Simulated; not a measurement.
**LaS: further runs on the relaxed cell**

The task here is to estimate one member of a computed series from the others.

Computed with an electronic-structure code (DFT PBE, scalar-relativistic, plane waves, PAW, unless a step's input says otherwise).

1 further run of the same task is left out (set aside as unsound or not needed).

## Starting point

The structure is cubic, space group Fm-3m (No. 225). The conventional cell has a = 5.883 Å, b = 5.883 Å, c = 5.883 Å, α = 90.00°, β = 90.00°, γ = 90.00°. Around La (site symmetry m-3m) lie 6 S at 2.94 Å. S (site symmetry m-3m) is surrounded by 6 La at 2.94 Å.

As a file:

```cif
data_structure
_symmetry_space_group_name_H-M 'P 1'
_symmetry_Int_Tables_number 1
_cell_length_a 4.1600
_cell_length_b 4.1600
_cell_length_c 4.1600
_cell_angle_alpha 60.000
_cell_angle_beta 60.000
_cell_angle_gamma 60.000
_cell_volume 50.91
loop_
_atom_site_label
_atom_site_type_symbol
_atom_site_fract_x
_atom_site_fract_y
_atom_site_fract_z
_atom_site_occupancy
La1 La 0.00000 0.00000 0.00000 1
S1 S 0.50000 0.50000 0.50000 1
```

This cell was relaxed beforehand with the same method: volume 25.45 Å³/atom, gap on the mesh none (metal).

The first run:

The input, input.yaml:

```yaml
crystal:
  lattice:
    - [0.0, 2.9415643527, 2.9415643527]
    - [2.9415643527, 0.0, 2.9415643527]
    - [2.9415643527, 2.9415643527, 0.0]
  atoms:
    - { symbol: La, position: [0.0, 0.0, 0.0] }
    - { symbol: S, position: [0.5, 0.5, 0.5] }
basis:
  ecutwfc: 420
kpoints:
  mp_grid: { grid: [12, 12, 12] }
  band_path:
    path:
      - [[0.0, 0.0, 0.0], [0.5, 0.0, 0.5], [0.625, 0.25, 0.625]]
      - [[0.375, 0.375, 0.75], [0.0, 0.0, 0.0], [0.5, 0.5, 0.5], [0.5, 0.25, 0.75], [0.5, 0.0, 0.5]]
    npoints: 14
hamiltonian:
  xc: pbe
scf:
  occupations: { method: gaussian, width: 0.1 }
  n_extra_bands: 6
output:
  forces: true
  stress: true
  eigenvalues: true
  populations: true
  dos: { projected: true, de: 0.02, nscf_kmesh: { grid: [18, 18, 18] } }
  bader: true
  write_density: true
  write_potential: true
  elf: true
  volumetric_format: npy
```

The run is started by

```
> dft run input.yaml --threads 1 --pin off --max-ram 2560MiB --backend cpu --events-out ev --progress --plain --runs-dir out
```

Steps of the session up to this table: Static run: bands, density of states and charges; The cell under PBEsol; Relaxing with LDA; The cell under PBE+D3(BJ).

One table of the session follows, with a row left open; its other results are not shown here.

It belongs to the step «Relaxed cells side by side». 

| functional | a (Å) | b (Å) | c (Å) | volume (Å³/atom) |
| --- | --- | --- | --- | --- |
| PBE | 4.160 | 4.160 | 4.160 | 25.45 |
| PBEsol | 4.105 | 4.105 | 4.105 | 24.45 |
| LDA | ? | ? | ? | ? |
| PBE+D3(BJ) | 4.114 | 4.114 | 4.114 | 24.62 |

Q: Estimate the row for LDA from the others.

**Answer.** a (Å): 4.079; b (Å): 4.079; c (Å): 4.079; volume (Å³/atom): 23.99. In the column «a (Å)» it is the lowest.

To keep in mind: The final runs have no spin polarisation, so no magnetic state was tried and one may lie lower.

Wall time of the runs with 2 atoms in the input, where recorded: PBE cell relaxation, 7 s; LDA cell relaxation, 10 s; PBEsol cell relaxation, 10 s; PBE+D3(BJ) cell relaxation, 11 s; PBE single point, 11 s; PBE single point with spin-orbit coupling, 25 s. They ran on one thread of Intel Xeon 6975P-C (Granite Rapids). The times give a sense of scale, and aren't a controlled comparison. The hosts were shared, so the times are rough. The program was a development build.
